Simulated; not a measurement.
Starting structure of a cell relaxation (symmetry kept):

```cif
data_structure
_symmetry_space_group_name_H-M 'Fd-3m:1'
_symmetry_Int_Tables_number 227
_cell_length_a 7.3200
_cell_length_b 7.3200
_cell_length_c 7.3200
_cell_angle_alpha 90.000
_cell_angle_beta 90.000
_cell_angle_gamma 90.000
_cell_volume 392.22
loop_
_atom_site_label
_atom_site_type_symbol
_atom_site_symmetry_multiplicity
_atom_site_Wyckoff_symbol
_atom_site_fract_x
_atom_site_fract_y
_atom_site_fract_z
_atom_site_occupancy
Hf1 Hf 8 a 0.50000 0.00000 0.50000 1
Zn1 Zn 16 d 0.12500 0.62500 0.12500 1
```

These are results of DFT r2SCAN, scalar-relativistic, plane waves, PAW, not measurements.

Cutoff 500 eV; k points 8×8×8 on the computed 6-atom cell (Γ-centred); Gaussian smearing, width 0.10 eV; no spin polarisation.

Task: What does it relax to?

Result: The volume decreases by 0.25 Å³/atom to 16.10 Å³/atom, and the energy falls by 1.4 meV/atom. Final structure:
```
Hf Zn
1.0
     0.00000    3.64159    3.64159
     3.64159    0.00000    3.64159
     3.64159    3.64159    0.00000
Hf Zn
2 4
Direct
  0.50000 0.50000 0.50000
  0.75000 0.75000 0.75000
  0.12500 0.12500 0.12500
  0.62500 0.12500 0.12500
  0.12500 0.12500 0.62500
  0.12500 0.62500 0.12500
```

Spin–orbit coupling is left out, which can shift energies with elements as heavy as these.

Cost: 1 run of about 1 core-minutes, on Intel Xeon Platinum 8488C (Sapphire Rapids) (shared hosts).